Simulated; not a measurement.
CdI2:

```
I Cd
1.0
     2.14789    1.24008   14.59993
    -2.14789    1.24008   14.59993
     0.00000   -2.48016   14.59993
I Cd
4 2
Direct
  0.62756 0.62756 0.62756
  0.20578 0.20578 0.20578
  0.37244 0.37244 0.37244
  0.79422 0.79422 0.79422
  0.50000 0.50000 0.50000
  0.00000 0.00000 0.00000
```

The cell comes from a database or a generator and needn't be the stable form of this composition.

* Program: an electronic-structure code
* Task: single point
* Functional: PBE
* Potentials or basis: built-in PAW
* Cutoff: 420 eV (not typed: the program's choice for these potentials)
* k mesh: 7 × 7 × 7
* Occupations: fermi-dirac, width 0.05 eV
* Spin: no spin polarisation

On this cell: pressure 0.6 GPa; largest force 0.071 eV/Å; band gap on the k mesh 2.44 eV, indirect (least direct gap 2.49 eV).

The same run follows on a disturbed copy (atoms moved at random, drawn with an rms of 0.05 Å):

```
I Cd
1.0
     2.14789    1.24008   14.59993
    -2.14789    1.24008   14.59993
     0.00000   -2.48016   14.59993
I Cd
4 2
Direct
  0.61981 0.63403 0.63250
  0.19949 0.21793 0.19892
  0.37135 0.37996 0.36849
  0.79702 0.78750 0.79417
  0.50097 0.50383 0.49704
  0.00321 0.01335 0.98616
```

Q: What does the disturbed cell give?

A: The energy moves by +2.7 meV/atom; pressure 0.6 GPa; largest force 0.333 eV/Å; band gap on the k mesh 2.37 eV, indirect (least direct gap 2.41 eV).

Forces on the atoms (eV/Å):
```
I    0.011  0.064 -0.155
I    0.041 -0.014  0.148
I   -0.002  0.033  0.081
I   -0.021  0.013  0.200
Cd  -0.021  0.000 -0.332
Cd  -0.008 -0.096  0.059
```

Stress tensor (GPa, compression positive):
```
 0.62  0.00  0.05
 0.00  0.61 -0.06
 0.05 -0.06  0.50
```

Caveats: odd divisions of the mesh miss points on the zone boundary, where band edges often lie, so the gap on the mesh can be too wide; spin-orbit coupling is left out, which moves the levels of the heavy elements.

A k mesh can miss the band edges.

Run times: of two timed runs behind this (PBE single point; inputs of 6 atoms), the shorter took 18 s of wall time and the longer 69 s, on 2 threads of Intel Xeon at 2.6 GHz (Ice Lake). Launch command: `dft run input.yaml --threads 2 --pin off --max-ram 5120MiB --backend cpu --events-out ev --progress --plain --runs-dir out`. The hosts were shared, so the times are rough. The program was a development build.
